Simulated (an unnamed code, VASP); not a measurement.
**One calculation of CaF2, two programs**

File INCAR:

```
  PREC = Accurate
  ENCUT = 520
  EDIFF = 1E-7
  ISMEAR = -1
  SIGMA = 0.05
  LREAL = F
  LASPH = T
  NELM = 80
  ALGO = Normal
  ISIF = 2
  LWAVE = F
  LCHARG = F
  GGA = PE
  NBANDS = 33
```

File KPOINTS:

```
Automatic mesh
0
Gamma
  8 7 5
```

Contents of POSCAR:

```
CaF2
1.0
    3.5325020000      0.0000000000      0.0000000000
    0.0000000000      4.1674390000      0.0000000000
    0.0000000000      0.0000000000      5.9777780000
Ca F
2 4
Direct
    0.0000000000      0.8550330000      0.2019110000
    0.0000000000      0.1449670000      0.7019110000
    0.5000000000      0.9103650000      0.4800810000
    0.0000000000      0.3668200000      0.3510080000
    0.0000000000      0.6331800000      0.8510080000
    0.5000000000      0.0896350000      0.9800810000
```

Contents of input.yaml:

```yaml
crystal:
  lattice:
    - [3.532502, 0.0, 0.0]
    - [0.0, 4.167439, 0.0]
    - [0.0, 0.0, 5.977778]
  atoms:
    - { symbol: Ca, position: [0.0, 0.855033, 0.201911] }
    - { symbol: Ca, position: [0.0, 0.144967, 0.701911] }
    - { symbol: F, position: [0.5, 0.910365, 0.480081] }
    - { symbol: F, position: [0.0, 0.36682, 0.351008] }
    - { symbol: F, position: [0.0, 0.63318, 0.851008] }
    - { symbol: F, position: [0.5, 0.089635, 0.980081] }
hamiltonian:
  xc: pbe
  pseudopotentials: { kind: paw }
kpoints:
  mp_grid: { grid: [8, 7, 5] }
scf:
  occupations: { method: fermi_dirac, width: 0.05 }
output:
  forces: true
  stress: true
  eigenvalues: true
  write_density: true
  write_potential: true
  elf: true
  volumetric_format: npy
```

The cell comes from a database or a generator and needn't be the stable form of this composition.

Alike in both runs: task single point; functional PBE; k mesh 8 × 7 × 5; occupations fermi-dirac, width 0.05 eV; no spin polarisation.

|  | VASP | unnamed code |
| --- | --- | --- |
| version | VASP 6.6.1 | unnamed code |
| potentials or method | VASP PAW PBE potentials, release 64 (Ca_sv, F) | unnamed-code PAW |
| plane-wave cutoff (eV) | 520 | 420 |
| valence electrons in the cell | 48 | 48 |

The unnamed code gave:

| Item | Value |
| --- | --- |
| gap on the k mesh at the Fermi level (eV) | 6.28 |
| least direct gap on the mesh (eV) | 6.65 |
| pressure (GPa) | -0.1 |
| largest component of the traceless stress (GPa) | 0.25 |
| rms of the force components (eV/Å) | 0.012 |

Task: Estimate VASP's values.

Result: gap on the k mesh at the Fermi level (eV): 6.26; least direct gap on the mesh (eV): 6.63; pressure (GPa): 0.1; largest component of the traceless stress (GPa): 0.07; rms of the force components (eV/Å): 0.010.

Atom by atom the forces differ by 0.003 eV/Å (rms over components). The functional is the same, so the differences come from potentials, cutoffs and numerics.

Caveats: an odd mesh through Γ misses points on the zone boundary, where band edges often lie (VASP); odd divisions of the mesh miss points on the zone boundary, where band edges often lie, so the gap on the mesh can be too wide (unnamed code); the pressure holds a Pulay correction of +0.5 GPa for the finite cutoff (unnamed code). A hybrid or GW would open this gap; PBE tends to underestimate it.

Time and hardware:

|  | VASP | unnamed code |
| --- | --- | --- |
| wall time | not given | 9.2 s |
| run on | 1 core | 2 threads |
| processor | AMD EPYC 9R45 (Zen 5) | Arm Neoverse V1 |
| launch command | `mpirun -np 1 vasp_std > vasp.out` | `dft run input.yaml --threads 2 --pin off --max-ram 5120MiB --backend cpu --events-out ev --progress --plain --runs-dir out` |

Each run was timed once on a host shared with other jobs, which can slow it. A run may also have computed things that aren't shown. The unnamed code was a development build. These times show the scale of the cost.
